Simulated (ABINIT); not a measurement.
# In2Au (Fm-3m) in ABINIT: optical spectrum with LDA

Aim: the optical spectrum of In2Au with LDA.

Everything below comes from runs of ABINIT 10.8.3 (patched build). Logs are shortened: lines on timing, memory, paths and dates and some standing lists are left out, and cuts for length are marked. The log counts tension as positive stress, the text compression.

## 1. Starting point

The structure is cubic, space group Fm-3m (No. 225). Conventional cell: a = 6.502 Å, b = 6.502 Å, c = 6.502 Å, α = 90.00°, β = 90.00°, γ = 90.00°. Au (site symmetry m-3m) is surrounded by 8 In at 2.82 Å. Around In (site symmetry -43m) lie 4 Au at 2.82 Å.

## 2. Optical spectrum, LDA

Input file run.abi:

```
# Datasets
ndtset 3

# Pseudopotentials
pp_dirpath "./"
pseudos "Au.upf, In.upf"

# Structure
acell 8.6882204988 8.6882204988 8.6882204988
rprim
     0.0000000000     0.7071067812     0.7071067812
     0.7071067812     0.0000000000     0.7071067812
     0.7071067812     0.7071067812     0.0000000000
ntypat 2
znucl 79 49
natom 3
typat 1 2 2
xred
            0.0            0.0            0.0
            3/4            3/4            3/4
            1/4            1/4            1/4

# Plane-wave basis
ecut 35.0

# k points
ngkpt 8 8 8
nshiftk 4
shiftk
     0.5000000000     0.5000000000     0.5000000000
     0.5000000000     0.0000000000     0.0000000000
     0.0000000000     0.5000000000     0.0000000000
     0.0000000000     0.0000000000     0.5000000000
istwfk *1

# Exchange and correlation
ixc 7

# Bands and occupations
occopt 3
tsmear 0.00367493

# SCF cycle
nstep 80

# Output
iomode 3
prteig 0
prtebands 0

# Dataset 1: ground state
nband1 27
tolvrs1 1.0e-12
prtden1 1
prtwf1 0
kptopt1 1

# Dataset 2: empty bands at fixed density
iscf2 -3
getden2 1
nband2 32
nbdbuf2 4
tolwfr2 1.0e-12
nstep2 120
prtden2 0
kptopt2 1

# Dataset 3: wave functions and velocity matrix elements in the full zone
optdriver3 8
wfk_task3 "wfk_optics_fullbz"
getwfk3 2
nband3 28
kptopt3 1
prtevk3 1
inclvkb3 2
```

Input file optic.abi:

```
&FILES
 ddkfile_1 = 'runo_DS3_1_EVK.nc',
 ddkfile_2 = 'runo_DS3_2_EVK.nc',
 ddkfile_3 = 'runo_DS3_3_EVK.nc',
 wfkfile = 'runo_DS3_WFK.nc'
/
&PARAMETERS
 broadening = 0.005512,
 domega = 0.002,
 maxomega = 0.8,
 scissor = 0.000000,
 tolerance = 0.002
/
&COMPUTATIONS
 num_lin_comp = 1,
 lin_comp = 11,
 num_nonlin_comp = 0
/
```

Potentials or basis: PseudoDojo NC SR LDA v0.4.1 standard.

On the command line:

```
> mpirun --bind-to none -np 4 abinit run.abi > log 2>&1
> optic optic.abi > optic.log 2>&1
```

run.abo:

```text
.Version 10.8.3 of ABINIT
 DATASET    1 : space group Fm -3 m (#225); Bravais cF (face-center cubic)
================================================================================
 Values of the parameters that define the memory need for DATASET  1.
     intxc =       0    ionmov =       0      iscf =       7    lmnmax =       7
     lnmax =       7     mgfft =      48  mpssoang =       4    mqgrid =    3001
     natom =       3  nloc_mem =       1    nspden =       1   nspinor =       1
    nsppol =       1      nsym =      48    n1xccc =    2501    ntypat =       2
    occopt =       3   xclevel =       1
       mpw =        4615          nfft =      110592          nkpt =          60
================================================================================
================================================================================
[... 13 lines left out ...]
 DATASET    3 : space group Fm -3 m (#225); Bravais cF (face-center cubic)
================================================================================
 Values of the parameters that define the memory need for DATASET  3.
     intxc =       0    ionmov =       0      iscf =       7    lmnmax =       7
     lnmax =       7     mgfft =      48  mpssoang =       4    mqgrid =    3001
     natom =       3  nloc_mem =       1    nspden =       1   nspinor =       1
    nsppol =       1      nsym =      48    n1xccc =    2501    ntypat =       2
    occopt =       3   xclevel =       1
       mpw =        4615          nfft =      110592          nkpt =          60
================================================================================
================================================================================

--------------------------------------------------------------------------------
------------- Echo of variables that govern the present computation ------------
--------------------------------------------------------------------------------
 -outvars: echo values of preprocessed input variables --------
            acell      8.6882204988E+00  8.6882204988E+00  8.6882204988E+00 Bohr
              amu      1.96966540E+02  1.14820000E+02
             ecut      3.50000000E+01 Hartree
           getden1          0
           getden2          1
           getden3          0
           getwfk1          0
           getwfk2          0
           getwfk3          2
             iscf1          7
             iscf2         -3
             iscf3          7
              ixc           7
           jdtset        1    2    3
                       outvar_i_n : Printing only first  50 k-points.
         kptrlatt        8   -8    8     -8    8    8     -8   -8    8
          kptrlen      9.82959941E+01
            natom           3
            nband1         27
            nband2         32
            nband3         28
           nbdbuf1          0
           nbdbuf2          4
           nbdbuf3          0
           ndtset           3
            ngfft          48      48      48
             nkpt          60
            nstep1         80
            nstep2        120
            nstep3         80
             nsym          48
           ntypat           2
                       prtocc : prtvol=0, do not print more k-points.
                       prtocc : prtvol=0, do not print more k-points.
                       prtocc : prtvol=0, do not print more k-points.
           occopt           3
        optdriver1          0
        optdriver2          0
        optdriver3          8
           prtden1          1
           prtden2          0
           prtden3          1
        prtebands           0
           prteig           0
           prtevk1          0
           prtevk2          0
           prtevk3          1
            prtwf1          0
            prtwf2          1
            prtwf3          1
            rprim      0.0000000000E+00  7.0710678120E-01  7.0710678120E-01
                       7.0710678120E-01  0.0000000000E+00  7.0710678120E-01
                       7.0710678120E-01  7.0710678120E-01  0.0000000000E+00
           shiftk      5.00000000E-01  5.00000000E-01  5.00000000E-01
          spgroup         225
           tolvrs1     1.00000000E-12
           tolvrs2     0.00000000E+00
           tolvrs3     0.00000000E+00
           tolwfr1     0.00000000E+00
           tolwfr2     1.00000000E-12
[... 247 lines left out ...]
 -2.4674E-01 -2.4605E-01 -2.4602E-01 -2.3657E-01 -2.3656E-01 -2.3616E-01
 -2.3015E-01 -2.2894E-01 -7.0122E-02  8.2312E-02  8.8165E-02  8.8268E-02
  1.1786E-01  1.1881E-01  2.9060E-01  3.4973E-01  3.6480E-01  3.9368E-01
  4.1932E-01  4.5670E-01  4.6889E-01  4.7073E-01  5.0714E-01  5.1421E-01
  5.3004E-01  6.4733E-01
 prteigrs : prtvol=0 or 1, do not print more k-points.

--- !ResultsGS
iteration_state: {dtset: 2, }
comment   : Summary of ground state results
lattice_vectors:
- [  0.0000000,   6.1434996,   6.1434996, ]
- [  6.1434996,   0.0000000,   6.1434996, ]
- [  6.1434996,   6.1434996,   0.0000000, ]
lattice_lengths: [   8.68822,    8.68822,    8.68822, ]
lattice_angles: [ 60.000,  60.000,  60.000, ] # degrees, (23, 13, 12)
lattice_volume:   4.6374315E+02
convergence: {deltae:  0.000E+00, res2:  0.000E+00, residm:  9.986E-13, diffor:  0.000E+00, }
etotal    :  -2.80082693E+02
entropy   :   0.00000000E+00
fermie    :   2.95087218E-01
cartesian_stress_tensor: null
pressure_GPa: null
xred      :
- [  0.0000E+00,   0.0000E+00,   0.0000E+00, Au]
- [  7.5000E-01,   7.5000E-01,   7.5000E-01, In]
- [  2.5000E-01,   2.5000E-01,   2.5000E-01, In]
cartesian_forces: null
force_length_stats: {min: null, max: null, mean: null, }
...

 Integrated electronic density in atomic spheres:
 ------------------------------------------------
 Atom  Sphere_radius  Integrated_density
    1        2.00000         15.57344383
    2        2.00000          9.90684580
    3        2.00000          9.90684580
================================================================================

 ----iterations are completed or convergence reached----

 Mean square residual over all n,k,spin=   56.732E-14; max=  99.859E-14
 reduced coordinates (array xred) for    3 atoms
       0.000000000000      0.000000000000      0.000000000000
       0.750000000000      0.750000000000      0.750000000000
       0.250000000000      0.250000000000      0.250000000000

 cartesian coordinates (angstrom) at end:
    1      0.00000000000000     0.00000000000000     0.00000000000000
    2      4.87649999677424     4.87649999677424     4.87649999677424
    3      1.62549999892475     1.62549999892475     1.62549999892475
 length scales=  8.688220498800  8.688220498800  8.688220498800 bohr
              =  4.597608288146  4.597608288146  4.597608288146 angstroms
 Eigenvalues (hartree) for nkpt=  60  k points:
 kpt#   1, nband= 32, wtk=  0.01172, kpt= -0.0625 -0.1250  0.0000 (reduced coord)
  -3.62726   -1.83441   -1.83441   -1.83441   -0.25183   -0.25098   -0.24674   -0.24605
  -0.24602   -0.23657   -0.23656   -0.23616   -0.23015   -0.22894   -0.07012    0.08231
   0.08817    0.08827    0.11786    0.11881    0.29060    0.34973    0.36480    0.39368
   0.41932    0.45670    0.46889    0.47073    0.50714    0.51421    0.53004    0.64733
      occupation numbers for kpt#   1
   2.00000    2.00000    2.00000    2.00000    2.00000    2.00000    2.00000    2.00000
   2.00000    2.00000    2.00000    2.00000    2.00000    2.00000    2.00000    2.00000
   2.00000    2.00000    2.00000    2.00000    1.54435    0.00000    0.00000    0.00000
   0.00000    0.00000    0.00000    0.00000    0.00000    0.00000    0.00000    0.00000
 prteigrs : prtvol=0 or 1, do not print more k-points.

--- !EnergyTerms
iteration_state     : {dtset: 2, }
comment             : Components of total free energy in Hartree
kinetic             :  1.25779098036983E+02
hartree             :  6.65782100343868E+01
xc                  : -6.46187585651329E+01
Ewald energy        : -1.77645532078216E+02
psp_core            :  8.02868786141522E+00
local_psp           : -2.10944155969257E+02
non_local_psp       : -2.72589458468310E+01
internal            : -2.80081396526652E+02
'-kT*entropy'       : -1.29636688680841E-03
total_energy        : -2.80082692893539E+02
...

--- !EnergyTermsDC
iteration_state     : {dtset: 2, }
comment             : '"Double-counting" decomposition of free energy'
band_energy         : -2.10613049399617E+01
Ewald energy        : -1.77645532078216E+02
psp_core            :  8.02868786141522E+00
xc_dc               : -8.94032470461607E+01
internal            : -2.80081396202923E+02
'-kT*entropy'       : -1.29636688680841E-03
total_energy_dc     : -2.80082692569810E+02
...

================================================================================
== DATASET  3 ==================================================================

--- !DatasetInfo
iteration_state: {dtset: 3, }
dimensions: {natom: 3, nkpt: 60, mband: 28, nsppol: 1, nspinor: 1, nspden: 1, mpw: 4615, }
cutoff_energies: {ecut:  35.0, pawecutdg:  -1.0, }
electrons: {nelect:   4.50000000E+01, charge:   0.00000000E+00, occopt:   3.00000000E+00, tsmear:   3.67493000E-03, }
meta: {optdriver: 8, wfk_task: 7, }
...

 mkfilename : getwfk/=0, take file _WFK from output of DATASET   2.

 Exchange-correlation functional for the present dataset will be:
  LDA: Perdew-Wang 92 LSD fit to Ceperley-Alder data - ixc=7
  J.P.Perdew and Y.Wang, PRB 45, 13244 (1992)

--------------------------------------------------------------------------------

 Computation of velocity matrix elements (DDK)

 Parameters extracted from the Abinit header:
    ecut:     35.0
    nkpt:    2048
    mband:   32
    nsppol:  1
    nspinor: 1
    useylm:  0
    inclvkb: 2
    bmin: 1, bmax: 32
    Computing diagonal and off-diagonal matrix elements
    Between band index bmin: 1, bmax: 32

== END DATASET(S) ==============================================================
================================================================================

 -outvars: echo values of variables after computation  --------
            acell      8.6882204988E+00  8.6882204988E+00  8.6882204988E+00 Bohr
           etotal1    -2.8008269257E+02
           etotal2    -2.8008269257E+02
           etotal3     0.0000000000E+00
            fcart1     4.2801929007E-31 -8.2750396081E-31  8.8457319948E-31
                      -5.9922700610E-31  8.8457319948E-31 -1.4267309669E-31
                       1.7120771603E-31 -5.7069238676E-32 -7.4190010279E-31
            fcart3     0.0000000000E+00  0.0000000000E+00  0.0000000000E+00
                       0.0000000000E+00  0.0000000000E+00  0.0000000000E+00
                       0.0000000000E+00  0.0000000000E+00  0.0000000000E+00
            rprim      0.0000000000E+00  7.0710678120E-01  7.0710678120E-01
                       7.0710678120E-01  0.0000000000E+00  7.0710678120E-01
                       7.0710678120E-01  7.0710678120E-01  0.0000000000E+00
           strten1     4.3369146470E-05  4.3369146470E-05  4.3369146470E-05
                       0.0000000000E+00  0.0000000000E+00  0.0000000000E+00
           strten3     0.0000000000E+00  0.0000000000E+00  0.0000000000E+00
                       0.0000000000E+00  0.0000000000E+00  0.0000000000E+00
           xangst      0.0000000000E+00  0.0000000000E+00  0.0000000000E+00
                       4.8764999968E+00  4.8764999968E+00  4.8764999968E+00
                       1.6254999989E+00  1.6254999989E+00  1.6254999989E+00
             xred      0.0000000000E+00  0.0000000000E+00  0.0000000000E+00
                       7.5000000000E-01  7.5000000000E-01  7.5000000000E-01
                       2.5000000000E-01  2.5000000000E-01  2.5000000000E-01
 Calculation completed.
```

Wall time 4.9 min (4 MPI ranks of Arm Neoverse V1, shared host); peak memory 6.5 GiB.

What came out:

- Free energy: -7621.4383 eV
- Pressure: -1.3 GPa

Dielectric function (mean over the directions given):
```
energy (eV)  real part  imaginary part
       0.33      70.16           68.72
       1.31       8.21           26.83
       2.29      -6.64           21.06
       3.37      -3.81            4.57
       4.35      -1.67            4.33
       5.44      -0.90            3.24
       6.42      -0.60            2.41
       7.51      -0.48            1.96
       8.49      -0.35            1.54
       9.58      -0.01            1.41
      10.56       0.03            1.34
      11.65      -0.01            1.17
      12.63       0.06            0.84
      13.71       0.25            0.67
      14.69       0.43            0.74
      15.78       0.45            0.77
      16.76       0.29            0.71
      17.85       0.33            0.56
      18.83       0.42            0.57
      19.92       0.43            0.49
```

Caveat: the intraband (Drude) term is left out; spectra need much finer meshes, so this one isn't converged; independent-particle spectra lack excitons. The run has no spin-orbit coupling, so splittings on Au are missing.
